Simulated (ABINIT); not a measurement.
The system is Li2O.

```xyz
3
Lattice="0.0000 2.3269 2.3269 2.3269 0.0000 2.3269 2.3269 2.3269 0.0000" Properties=species:S:1:pos:R:3 pbc="T T T"
O     0.0000    0.0000    0.0000
Li    1.1634    1.1634    1.1634
Li    3.4903    3.4903    3.4903
```

The cell comes from a database or a generator and needn't be the stable form of this composition.

Base run:

| Property | Result |
| --- | --- |
| Program | ABINIT 10.8.3 (patched build) |
| Functional | revPBE |
| Potentials or basis | JTH PAW PBE v2.0 |
| Cutoff | 626 eV |
| k mesh | 10 × 10 × 10 |
| Occupations | fermi-dirac, width 0.05 eV |
| Spin | no spin polarisation |

Its results: band gap on the k mesh 5.04 eV, indirect (least direct gap 5.15 eV); pressure 1.1 GPa.

Task: The run is repeated on the same cell with these changes: functional from revPBE to BLYP. What comes out?

Result: Band gap on the k mesh 5.25 eV, indirect (least direct gap 5.41 eV); pressure -0.7 GPa.

Caveats: the PAW data sets were made with another functional, which shifts forces and pressure a little.

Wall-clock times with 3 atoms in the input: BLYP band structure, 41 s; revPBE band structure, 46 s. They ran on one thread of Arm Neoverse V1. Launch command: `abinit run.abi > log 2>&1`. The times give a sense of scale, and aren't a controlled comparison. The hosts were shared with other jobs, which can slow a run.
